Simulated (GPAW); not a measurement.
# Ti3Sn (Pm-3m) in GPAW: a series of runs

Runs on Ti3Sn. Level: PBEsol. Tasks: single point.

All numbers are computed with GPAW 26.7.0; they aren't measurements. Logs are shortened: lines on timing, memory, paths and dates and some standing lists are left out, and cuts for length are marked. The log counts tension as positive stress, the text compression.

### Step 1. The structure

It takes space group Pm-3m (No. 221, cubic). The conventional cell has a = 3.991 Å, b = 3.991 Å, c = 3.991 Å, α = 90.00°, β = 90.00°, γ = 90.00°. Around Sn (site symmetry m-3m) lie 12 Ti at 2.82 Å. Ti (site symmetry 4/mmm) has 4 Sn at 2.82 Å and 8 Ti at 2.82 Å as nearest neighbours.

Measurements of this composition are mostly on another form, of space group No. 194.

### Step 2. Single point, PBEsol, 15.89 Å³/atom

run.py reads:

```python
from ase import Atoms
from ase.dft.bandgap import bandgap
from ase.io import write
from ase.units import GPa
from gpaw import GPAW, PW, setup_paths

setup_paths.insert(0, '.')

atoms = Atoms(['Sn', 'Ti', 'Ti', 'Ti'],
              cell=[[3.9906517344, 0.0, 0.0],
                    [0.0, 3.9906517344, 0.0],
                    [0.0, 0.0, 3.9906517344]],
              scaled_positions=[[0.0, 0.0, 0.0],
                                [0.0, 0.5, 0.5],
                                [0.5, 0.0, 0.5],
                                [0.5, 0.5, 0.0]],
              pbc=True)

calc = GPAW(mode=PW(600),
            xc='PBEsol',
            kpts={'size': (7, 7, 7), 'gamma': True},
            occupations={'name': 'fermi-dirac', 'width': 0.05},
            nbands=44,
            convergence={'density': 1e-05, 'energy': 1e-05},
            maxiter=150,
            txt='gpaw.txt')
atoms.calc = calc
energy = atoms.get_potential_energy()
forces = atoms.get_forces()
stress = atoms.get_stress()
calc.write('gs.gpw')
write('result.traj', atoms)
print(f'Energy: {energy:.6f} eV')
print('Forces (eV/A):')
print(forces.round(4))
print('Stress (GPa):', (stress / GPa).round(3))
print('Fermi level:', round(calc.get_fermi_level(), 4), 'eV')
print(f'Gap: {bandgap(calc)[0]:.4f} eV, direct: {bandgap(calc, direct=True)[0]:.4f} eV')
```

Potentials or basis: PAW data sets generated in the run's folder for this functional, pw.

The run is started by

```console
> gpaw-setup -f PBEsol Sn Ti
> OMP_NUM_THREADS=1 python run.py
```

gpaw.txt:

```text
__  _  _
 | _ |_)|_||  |
 |__||  | ||/\| - 26.7.0

Input parameters:
  mode=PW(ecut=600.0),
  convergence={'density': 1e-05, 'energy': 1e-05},
  kpts=MonkhorstPack(size=(7, 7, 7), gamma=True),
  maxiter=150,
  nbands=44,
  occupations=Occupations(name='fermi-dirac', width=0.05),
  xc=XC(name='PBEsol')

Diagonalizing LCAO Hamiltonian
Converting LCAO to pw mode
   .---------.
  /|         |
 * |         |
 |Ti         |
 | |         |
 | .--Ti-----.
 |/    Ti   /
 Sn--------*

Atoms  # Å, Bohr magnetons
|   | symbol |        x |        y |        z |    initial magnetic moments |
|---|--------|----------|----------|----------|-----------------------------|
| 0 |     Sn | 0.000000 | 0.000000 | 0.000000 | ( 0.0000,  0.0000,  0.0000) |
| 1 |     Ti | 0.000000 | 1.995326 | 1.995326 | ( 0.0000,  0.0000,  0.0000) |
| 2 |     Ti | 1.995326 | 0.000000 | 1.995326 | ( 0.0000,  0.0000,  0.0000) |
| 3 |     Ti | 1.995326 | 1.995326 | 0.000000 | ( 0.0000,  0.0000,  0.0000) |

Unit cell  # Å
| periodic |        x |        y |        z |  lengths |    angles |
|----------|----------|----------|----------|----------|-----------|
|      yes | 3.990652 | 0.000000 | 0.000000 | 3.990652 | 90.000000 |
|      yes | 0.000000 | 3.990652 | 0.000000 | 3.990652 | 90.000000 |
|      yes | 0.000000 | 0.000000 | 3.990652 | 3.990652 | 90.000000 |

Number of symmetries: 48
Symmetry operations  # r_c * U_cc + t_c -> r_c
|    | kind |            matrix            |
|----|------|------------------------------|
|  0 |  E   |  1, 0, 0,  0, 1, 0,  0, 0, 1 |
|  1 |  σ   |  1, 0, 0,  0, 1, 0,  0, 0,-1 |
|  2 |  σ   |  1, 0, 0,  0, 0, 1,  0, 1, 0 |
|  3 |  C4  |  1, 0, 0,  0, 0, 1,  0,-1, 0 |
|  4 |  C4  |  1, 0, 0,  0, 0,-1,  0, 1, 0 |
|  5 |  σ   |  1, 0, 0,  0, 0,-1,  0,-1, 0 |
|  6 |  σ   |  1, 0, 0,  0,-1, 0,  0, 0, 1 |
|  7 |  C2  |  1, 0, 0,  0,-1, 0,  0, 0,-1 |
|  8 |  σ   |  0, 1, 0,  1, 0, 0,  0, 0, 1 |
|  9 |  C2  |  0, 1, 0,  1, 0, 0,  0, 0,-1 |
| 10 |  C3  |  0, 1, 0,  0, 0, 1,  1, 0, 0 |
| 11 |  S6  |  0, 1, 0,  0, 0, 1, -1, 0, 0 |
| 12 |  S6  |  0, 1, 0,  0, 0,-1,  1, 0, 0 |
| 13 |  C3  |  0, 1, 0,  0, 0,-1, -1, 0, 0 |
| 14 |  C4  |  0, 1, 0, -1, 0, 0,  0, 0, 1 |
| 15 |  S4  |  0, 1, 0, -1, 0, 0,  0, 0,-1 |
| 16 |  C3  |  0, 0, 1,  1, 0, 0,  0, 1, 0 |
| 17 |  S6  |  0, 0, 1,  1, 0, 0,  0,-1, 0 |
| 18 |  σ   |  0, 0, 1,  0, 1, 0,  1, 0, 0 |
| 19 |  C4  |  0, 0, 1,  0, 1, 0, -1, 0, 0 |
| 20 |  C2  |  0, 0, 1,  0,-1, 0,  1, 0, 0 |
| 21 |  S4  |  0, 0, 1,  0,-1, 0, -1, 0, 0 |
| 22 |  S6  |  0, 0, 1, -1, 0, 0,  0, 1, 0 |
| 23 |  C3  |  0, 0, 1, -1, 0, 0,  0,-1, 0 |
| 24 |  S6  |  0, 0,-1,  1, 0, 0,  0, 1, 0 |
| 25 |  C3  |  0, 0,-1,  1, 0, 0,  0,-1, 0 |
| 26 |  C4  |  0, 0,-1,  0, 1, 0,  1, 0, 0 |
| 27 |  σ   |  0, 0,-1,  0, 1, 0, -1, 0, 0 |
| 28 |  S4  |  0, 0,-1,  0,-1, 0,  1, 0, 0 |
| 29 |  C2  |  0, 0,-1,  0,-1, 0, -1, 0, 0 |
| 30 |  C3  |  0, 0,-1, -1, 0, 0,  0, 1, 0 |
| 31 |  S6  |  0, 0,-1, -1, 0, 0,  0,-1, 0 |
| 32 |  C4  |  0,-1, 0,  1, 0, 0,  0, 0, 1 |
| 33 |  S4  |  0,-1, 0,  1, 0, 0,  0, 0,-1 |
| 34 |  S6  |  0,-1, 0,  0, 0, 1,  1, 0, 0 |
| 35 |  C3  |  0,-1, 0,  0, 0, 1, -1, 0, 0 |
| 36 |  C3  |  0,-1, 0,  0, 0,-1,  1, 0, 0 |
| 37 |  S6  |  0,-1, 0,  0, 0,-1, -1, 0, 0 |
| 38 |  σ   |  0,-1, 0, -1, 0, 0,  0, 0, 1 |
| 39 |  C2  |  0,-1, 0, -1, 0, 0,  0, 0,-1 |
| 40 |  σ   | -1, 0, 0,  0, 1, 0,  0, 0, 1 |
| 41 |  C2  | -1, 0, 0,  0, 1, 0,  0, 0,-1 |
| 42 |  C2  | -1, 0, 0,  0, 0, 1,  0, 1, 0 |
| 43 |  S4  | -1, 0, 0,  0, 0, 1,  0,-1, 0 |
| 44 |  S4  | -1, 0, 0,  0, 0,-1,  0, 1, 0 |
| 45 |  C2  | -1, 0, 0,  0, 0,-1,  0,-1, 0 |
| 46 |  C2  | -1, 0, 0,  0,-1, 0,  0, 0, 1 |
| 47 |  i   | -1, 0, 0,  0,-1, 0,  0, 0,-1 |

BZ-sampling:
  Number of BZ points: 343
  Number of IBZ points: 20

  Monkhorst-Pack size: [7, 7, 7]
  Monkhorst-Pack shift: [0, 0, 0]

K-points  # in reciprocal-cell coordinates
|     |                                coordinates |     weight |
|-----|--------------------------------------------|------------|
|   0 | (  0.00000000,   0.00000000,   0.00000000) | 0.00291545 |
|   1 | (  0.14285714,   0.00000000,   0.00000000) | 0.01749271 |
|   2 | (  0.14285714,   0.14285714,   0.00000000) | 0.03498542 |
|   3 | (  0.14285714,   0.14285714,   0.14285714) | 0.02332362 |
|   4 | (  0.28571429,   0.00000000,   0.00000000) | 0.01749271 |
|   5 | (  0.28571429,   0.14285714,   0.00000000) | 0.06997085 |
|   6 | (  0.28571429,   0.14285714,   0.14285714) | 0.06997085 |
|   7 | (  0.28571429,   0.28571429,   0.00000000) | 0.03498542 |
|   8 | (  0.28571429,   0.28571429,   0.14285714) | 0.06997085 |
|   9 | (  0.28571429,   0.28571429,   0.28571429) | 0.02332362 |
| ... |                                            |            |
|  19 | (  0.42857143,   0.42857143,   0.42857143) | 0.02332362 |

Plane wave coefficients: 2146
Cutoff: 600.0 eV

Spin-components: 1 (collinear spins)
Bands:           44
Projectors:      24
Spin-degeneracy: 2
Datatype:        complex128

Parallelization:
  kpt:    1
  domain: 1
  band:   1

Density:
  Valence electrons: 50.0
  Components: 1
  Grid points: [24 24 24]
  Charge: 0.0  # |e|

Potential:
  Grid points: [24 24 24]

species:
  Sn:
    name:    Tin
    Z:       50.0
    valence: 14
    core:    36
    charge:  0.0  # [|e|]
    compensation charges:
      type: gauss
      rc: 0.38  # [Å]
      lmax: 2
    cutoffs:
      filter: 2.23  # [Å]
      core: 2.35  # [Å]
    projectors
    | kind |    occ | energy [eV] | rcut [Å] |
    |------|--------|-------------|----------|
    |   5s |  2.000 |     -10.584 |    1.201 |
    |   5p |  2.000 |      -3.711 |    1.270 |
    |   4d | 10.000 |     -25.798 |    1.185 |
    |    s |        |      16.628 |    1.201 |
    |    p |        |      23.501 |    1.270 |
    |    d |        |       1.413 |    1.185 |

    Using partial waves for Sn as LCAO basis

  Ti:
    name:    Titanium
    Z:       22.0
    valence: 12
    core:    10
    charge:  0.0  # [|e|]
    compensation charges:
      type: gauss
      rc: 0.38  # [Å]
      lmax: 2
    cutoffs:
      filter: 2.23  # [Å]
      core: 1.02  # [Å]
    projectors
    | kind |    occ | energy [eV] | rcut [Å] |
    |------|--------|-------------|----------|
    |   3s |  2.000 |     -62.441 |    1.270 |
    |   4s |  2.000 |      -4.477 |    1.270 |
    |   3p |  6.000 |     -38.776 |    1.058 |
    |   4p |  0.000 |      -1.449 |    1.058 |
    |   3d |  2.000 |      -4.275 |    1.058 |
    |    d |        |      22.937 |    1.058 |

    Using partial waves for Ti as LCAO basis

Reference energy: -237529.146289  # eV

eigensolver:
  PPCG
  Converge bands: occupied
  niter=2

density mixing:
  MSR1-Mixer
  Pratt-step length: 0.05
  Maximum mixing coefficient: 0.75
  Old densities: 10
  SVD Regularization: 0.005
  Good broyden scale: 1.0
  Trust region scale: 1.0
  Backstep threshold: 4.0
  History deletion threshold: 6.0
  Fourier metric: weight=20.0, sigma=0.015

occupation numbers:
  Fermi-Dirac:
    width: 0.0500  # eV

poisson solver:
  ecut: 4800.0  # eV

xc functional:
  name: PBEsol with 2 nearest neighbor stencil

convergence criteria:
- Maximum integral of absolute [dens]ity change: 1e-05 electrons / valence electron
- Maximum [total energy] change in last 3 cyles: 1e-05 eV / valence electron
- Maximum integral of absolute [eigenst]ate change: 4e-08 eV^2 / valence electron
maximum number of iterations: 150

SCF iterations
|iter     | |      energy | eigst |  dens |
|---------|-|-------------|-------|-------|
|iter:   1| |  -27.727994 | +0.17 |       |
|iter:   2| |  -27.633512 | -2.13 | -1.35 |
|iter:   3| |  -29.384319 | -0.48 | -1.37 |
|iter:   4| |  -27.046434 | -0.78 | -1.15 |
|iter:   5| |  -27.003636 | -2.40 | -1.87 |
|iter:   6| |  -27.009430 | -3.25 | -2.29 |
|iter:   7| |  -27.009458 | -4.59 | -3.11 |
|iter:   8| |  -27.009467c| -5.64 | -3.87 |
|iter:   9| |  -27.009474c| -6.51 | -4.34 |
|iter:  10| |  -27.009474c| -7.60c| -5.11c|

Converged in 10 steps
Energy contributions relative to reference atoms: (reference = -237529.146289)

Energy contributions:
  Kinetic:          40.487760
  Coulomb:         -32.317499
  Zero:             -0.056247
  External:          0.000000
  Xc:              -35.100477
  Entropy:          -0.046022
  Spinorbit:         0.000000
  ----------------------------
  Free energy:     -27.032485
  Extrapolated:    -27.009474

dipole moment: (-26.235516, -26.235516, -26.235516)  # |e|*Ang

Fermi level: 10.583
Eigenvalues  # (at kpt = [0.000, 0.000, 0.000])
| band index |      eig [eV] | occ [0-2] |
|------------|---------------|-----------|
|          0 |       -45.768 |     2.000 |
|        ... |               |           |
|         19 |         8.494 |     2.000 |
|         20 |         8.494 |     2.000 |
|         21 |         9.212 |     2.000 |
|         22 |         9.212 |     2.000 |
|         23 |         9.212 |     2.000 |
|         24 |        10.294 |     1.994 |
|         25 |        10.294 |     1.994 |
|         26 |        10.294 |     1.994 |
|         27 |        12.302 |     0.000 |
|         28 |        12.302 |     0.000 |
|         29 |        12.302 |     0.000 |
|         30 |        13.735 |     0.000 |
|         31 |        13.735 |     0.000 |
|         32 |        14.292 |     0.000 |
|         33 |        14.837 |     0.000 |
|         34 |        14.837 |     0.000 |
|        ... |               |           |
|         43 |        22.147 |     0.000 |

No gap
No difference between direct/indirect transitions

Forces  # eV/Ang
|       x |       y |       z |
|---------|---------|---------|
| 0.00000 | 0.00000 | 0.00000 |  # Sn   0
| 0.00000 | 0.00000 | 0.00000 |  # Ti   1
| 0.00000 | 0.00000 | 0.00000 |  # Ti   2
| 0.00000 | 0.00000 | 0.00000 |  # Ti   3

Stress tensor  # eV/Ang^3
|         x |         y |         z |
|-----------|-----------|-----------|
| -0.081080 |  0.000000 |  0.000000 |
|  0.000000 | -0.081080 |  0.000000 |
|  0.000000 |  0.000000 | -0.081080 |

# Writing to gs.gpw (mode='')
```

Run time: 34 s. Hardware: 1 thread of Arm Neoverse V2, shared host; peak memory 0.2 GiB.

Results:

```
Free energy            : -27.0325 eV
Pressure               : 13.0 GPa
Band gap on the k mesh : none (metal or under the smearing width)
```

Caveat: the density grid can change from cell to cell, which puts small steps into energies and stress.

### Step 3. Single point, PBEsol, 16.90 Å³/atom

run.py: that of step 2 with these lines changed.

```diff
@@ -9,5 +9,5 @@
 atoms = Atoms(['Sn', 'Ti', 'Ti', 'Ti'],
-              cell=[[3.9906517344, 0.0, 0.0],
-                    [0.0, 3.9906517344, 0.0],
-                    [0.0, 0.0, 3.9906517344]],
+              cell=[[4.0737903122, 0.0, 0.0],
+                    [0.0, 4.0737903122, 0.0],
+                    [0.0, 0.0, 4.0737903122]],
               scaled_positions=[[0.0, 0.0, 0.0],
```

Potentials or basis: PAW data sets generated in the run's folder for this functional, pw.

The run is started by

```console
> gpaw-setup -f PBEsol Sn Ti
> OMP_NUM_THREADS=1 python run.py
```

Wall time 35 s (1 thread of Arm Neoverse V2, shared host); peak memory 0.2 GiB.

It converged, with:

```
Free energy            : -27.2526 eV
Pressure               : 3.4 GPa
Band gap on the k mesh : none (metal or under the smearing width)
```

Caveat: the density grid can change from cell to cell, which puts small steps into energies and stress.
